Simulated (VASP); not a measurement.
Crystal: GaPO4.

```xyz
18
Lattice="4.8990 0.0000 0.0000 -2.4495 4.2427 0.0000 0.0000 0.0000 11.0340" Properties=species:S:1:pos:R:3 pbc="T T T"
Ga    2.2364    0.0000    3.6780
Ga   -1.1182    1.9368    7.3560
Ga    1.3313    2.3059    0.0000
P     2.2330    0.0000    9.1950
P    -1.1165    1.9338    1.8390
P     1.3330    2.3089    5.5170
O     1.2172    1.3445    4.3342
O     3.1261    0.3818    8.0122
O     3.0053    2.5163    0.6562
O     0.5558    1.7263    6.6998
O    -1.2323    2.8982    3.0218
O     0.6766    3.8608   10.3778
O     1.3374    1.1515    9.6250
O     3.2331    0.5825    2.2690
O     2.7780    2.5087    5.9470
O     0.3285    1.7340    1.4090
O    -1.1121    3.0912    8.7650
O     0.7836    3.6601    5.0870
```

The cell isn't the ideal one: ions relaxed at fixed cell.

- Program: VASP 6.6.1
- Task: relaxation of the atoms
- Functional: PBE
- Potentials or basis: VASP PAW PBE potentials, release 64 (Ga_d, P, O)
- Cutoff: 520 eV
- k mesh: 5 × 5 × 2
- Occupations: fermi-dirac, width 0.02 eV
- Spin: no spin polarisation

At the start: pressure 8.2 GPa; volume 12.74 Å³/atom.

**Question.** Where does the relaxation end?

**Answer.** Over 18 steps the energy falls by 8.9 meV/atom; space group P3_121 (No. 152, to 0.05 Å).

Step by step:
```tsv
step	energy change (eV)	largest force (eV/Å)	pressure (GPa)
1	0.0000	0.8049	8.15
2	0.0448	1.4577	4.02
3	-0.0628	0.4426	6.28
4	-0.1223	0.4407	4.29
5	-0.1241	0.5006	3.90
6	-0.1281	0.6176	3.13
7	-0.1432	0.1772	3.47
8	-0.1499	0.1294	3.30
9	-0.1536	0.2092	3.05
10	-0.1574	0.1408	2.91
11	-0.1590	0.1113	2.73
12	-0.1603	0.0387	2.75
13	-0.1603	0.0386	2.75
14	-0.1606	0.0249	2.78
15	-0.1606	0.0346	2.80
16	-0.1608	0.0208	2.80
17	-0.1609	0.0216	2.81
18	-0.1609	0.0184	2.81
```

Final structure:
```xyz
18
Lattice="4.8990 0.0000 0.0000 -2.4495 4.2427 0.0000 0.0000 0.0000 11.0340" Properties=species:S:1:pos:R:3 pbc="T T T"
Ga    2.2145    0.0000    3.6780
Ga   -1.1073    1.9178    7.3560
Ga    1.3422    2.3248    0.0000
P     2.2207    0.0000    9.1950
P    -1.1104    1.9232    1.8390
P     1.3391    2.3195    5.5170
O     1.1823    1.3779    4.3013
O     3.1146    0.3350    7.9793
O     3.0516    2.5298    0.6233
O     0.6021    1.7129    6.7327
O    -1.2672    2.8648    3.0547
O     0.6651    3.9077   10.4107
O     1.3059    1.1805    9.5878
O     3.2237    0.5407    2.2318
O     2.8189    2.5215    5.9098
O     0.3694    1.7212    1.4462
O    -1.1436    3.0622    8.8022
O     0.7742    3.7020    5.1242
```

Caveat: an odd mesh through Γ misses points on the zone boundary, where band edges often lie.

Timing: the PBE relaxation behind this (18 atoms in its input) took 50 min of wall time on one MPI rank of Intel Xeon Platinum 8259CL (Skylake/Cascade Lake). The command was `mpirun -np 1 vasp_std > vasp.out`. The host was shared with other jobs, which can slow a run.
